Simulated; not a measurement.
Write a Python script for the Python package of the program (0.2.0) that makes a G0W0 quasiparticle calculation of TlCl, space group Fm-3m. Settings: PBEsol, PAW, cutoff 420 eV, 4×4×4 k-points, fixed occupations.

`tlcl.cif`
```cif
data_TlCl
_cell_length_a 4.553132
_cell_length_b 4.553132
_cell_length_c 4.553132
_cell_angle_alpha 60.00000
_cell_angle_beta 60.00000
_cell_angle_gamma 60.00000
_symmetry_space_group_name_H-M 'P 1'
_symmetry_Int_Tables_number 1
loop_
_symmetry_equiv_pos_as_xyz
'x, y, z'
loop_
_atom_site_label
_atom_site_type_symbol
_atom_site_fract_x
_atom_site_fract_y
_atom_site_fract_z
Tl1 Tl    0.000000    0.000000    0.000000
Cl2 Cl    0.500000    0.500000    0.500000
```

Script `gw_tlcl.py`:
```python
# -*- coding: utf-8 -*-
"""One-shot GW for TlCl."""

import logging
import sys

import dft as az
from ase.io import read

logging.basicConfig(stream=sys.stdout, format="%(levelname)s:%(name)s:%(message)s")
logger = logging.getLogger("run")
logger.setLevel(logging.INFO)


def main():
    atoms = read("tlcl.cif")
    crystal = az.Crystal.from_ase(atoms)

    calculation = (
        crystal.calculation()
        .functional("pbesol")
        .basis(420, density_ratio=8)
        .kpoints(mesh=(4, 4, 4))
        .scf(tolerance=1e-06)
        .occupations("fixed")
        .gw(empty_bands=60, screening_cutoff=100, quasiparticle_bands=("v2", "c2"))
    )
    events = []
    outcome = calculation.session().plan().execute(on_event=events.append, runs_dir="gw_run")
    gw = next(e["data"] for e in events if e["event"] == "gw_qp")
    top = gw["frontier_bands"]["highest_filled_band"]
    logger.info(" k band    E_KS   Sigma_x  Sigma_c     Vxc      Z    E_QP (eV)")
    for qp in gw["qp"]:
        logger.info(f"{qp['ik']:2d} {qp['band']:4d} {qp['eps_ks_ev']:7.3f} {qp['sigma_x_ev']:9.3f} {qp['sigma_c_at_ks_ev']:8.3f} {qp['vxc_ev']:8.3f} {qp['z']:6.3f} {qp['e_qp_ev']:8.3f}")
    for key, label in (("eps_ks_ev", "Kohn-Sham"), ("e_qp_ev", "G0W0")):
        filled = max(qp[key] for qp in gw["qp"] if qp["band"] <= top)
        empty = min(qp[key] for qp in gw["qp"] if qp["band"] > top)
        logger.info(f"{label} gap on the mesh: {empty - filled:.3f} eV")
    print("static dielectric eigenvalues (RPA, this mesh):", [round(e, 3) for e in gw["screening"][0]["eps_tensor_eigenvalues"]])


if __name__ == "__main__":
    main()
```

```console
$ python gw_tlcl.py
INFO:run: k band    E_KS   Sigma_x  Sigma_c     Vxc      Z    E_QP (eV)
INFO:run: 0    9   1.757   -20.180    3.236  -15.850  0.769    0.921
INFO:run: 0   10   1.757   -20.180    3.236  -15.850  0.769    0.921
INFO:run: 0   11  10.444    -7.212   -3.526  -12.337  0.807   11.725
INFO:run: 0   12  10.444    -7.212   -3.526  -12.337  0.807   11.725
INFO:run: 1    9   1.838   -20.457    3.217  -16.149  0.770    1.004
INFO:run: 1   10   2.638   -19.404    2.289  -16.231  0.785    1.947
INFO:run: 1   11   7.644    -6.582   -3.097  -10.677  0.827    8.464
INFO:run: 1   12   9.107    -6.618   -3.248  -11.215  0.818   10.206
INFO:run: 2    9   1.927   -20.782    3.204  -16.488  0.771    1.093
INFO:run: 2   10   3.596   -19.943    1.805  -17.425  0.792    3.034
INFO:run: 2   11   5.874    -5.683   -2.873   -9.324  0.833    6.512
INFO:run: 2   12   8.269    -6.298   -3.092  -10.641  0.826    9.295
INFO:run: 3    9   1.536   -19.787    3.222  -15.435  0.769    0.672
INFO:run: 3   10   2.511   -19.866    2.423  -16.501  0.784    1.776
INFO:run: 3   11   7.511    -6.687   -3.006  -10.765  0.826    8.390
INFO:run: 3   12   9.719    -7.134   -3.388  -11.924  0.811   10.847
INFO:run: 4    9   1.590   -19.948    3.194  -15.625  0.771    0.727
INFO:run: 4   10   2.492   -18.826    2.077  -15.844  0.790    1.781
INFO:run: 4   11   7.313    -7.167   -2.927  -11.055  0.822    8.097
INFO:run: 4   12   8.543    -7.499   -3.083  -11.761  0.816    9.499
INFO:run: 5    9   1.902   -20.679    3.196  -16.391  0.771    1.064
INFO:run: 5   10   3.129   -19.922    2.059  -17.052  0.789    2.492
INFO:run: 5   11   6.705    -6.073   -2.955   -9.943  0.830    7.461
INFO:run: 5   12   8.499    -6.638   -3.106  -11.059  0.824    9.574
INFO:run: 6    9   1.293   -19.319    3.212  -14.939  0.769    0.402
INFO:run: 6   10   1.293   -19.319    3.212  -14.939  0.769    0.402
INFO:run: 6   11   8.507    -8.689   -3.026  -12.901  0.807    9.457
INFO:run: 6   12   9.755    -7.863   -3.359  -12.685  0.807   10.925
INFO:run: 7    9   0.897   -18.549    3.171  -14.149  0.768   -0.041
INFO:run: 7   10   2.665   -20.142    2.410  -16.822  0.784    1.955
INFO:run: 7   11   7.901    -6.400   -3.096  -10.668  0.826    8.863
INFO:run: 7   12   8.545    -7.708   -3.103  -11.920  0.813    9.440
INFO:run:Kohn-Sham gap on the mesh: 2.278 eV
INFO:run:G0W0 gap on the mesh: 3.478 eV
static dielectric eigenvalues (RPA, this mesh): [4.353, 4.353, 4.353]
```

Notes:
- These settings explore the input space; cutoff and mesh may be short of convergence.
- The k-point mesh is coarse, and energy and stress weren't tested for convergence.
- The structure comes from a database of computed cells and needn't be a stable or known phase.
- Mesh, empty bands and screening cutoff are small, so the quasiparticle gap isn't converged, and it is read on the mesh points alone. Spin-orbit coupling is left out, which matters for heavy elements.
- Timing: 14 s on 1 thread of Arm Neoverse V2, with other jobs on the host, peak memory 0.49 GiB.
